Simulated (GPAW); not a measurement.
The system is AlRu.

```xyz
2
Lattice="2.9916 0.0000 0.0000 0.0000 2.9916 0.0000 0.0000 0.0000 2.9916" Properties=species:S:1:pos:R:3 pbc="T T T"
Ru    1.4958    1.4958    1.4958
Al    0.0000    0.0000    0.0000
```

- Program: GPAW 26.7.0
- Task: relaxation of cell and atoms
- Functional: RPBE
- Potentials or basis: the program's PAW data sets (release 1.2.1) made for this functional
- Cutoff: 600 eV
- Basis: pw
- k mesh: 9 × 9 × 9
- Occupations: fermi-dirac, width 0.05 eV
- Spin: no spin polarisation

At the start: pressure 6.9 GPa; volume 13.39 Å³/atom.

Task: Where does the relaxation end?

Result: Over 3 steps the energy falls by 9.6 meV/atom and the volume is 13.83 Å³/atom (+3.3 %); space group Pm-3m (No. 221, to 0.05 Å).

Step by step:
```tsv
step	energy change (eV)	largest force (eV/Å)	pressure (GPa)	volume (Å³)
1	0.0000	0.0000	6.92	26.77
2	-0.0117	0.0000	4.22	27.11
3	-0.0193	0.0000	0.16	27.66
```

Final structure:
```
Ru Al
1.0
     3.02413    0.00000    0.00000
     0.00000    3.02413    0.00000
     0.00000    0.00000    3.02413
Ru Al
1 1
Direct
  0.50000 0.50000 0.50000
  0.00000 0.00000 0.00000
```

Caveat: the real-space grid changes only in steps as the cell moves.

Time and hardware: the RPBE cell relaxation behind this (2 atoms in its input) took 41 s on one thread of Arm Neoverse V1. The host was shared with other jobs.
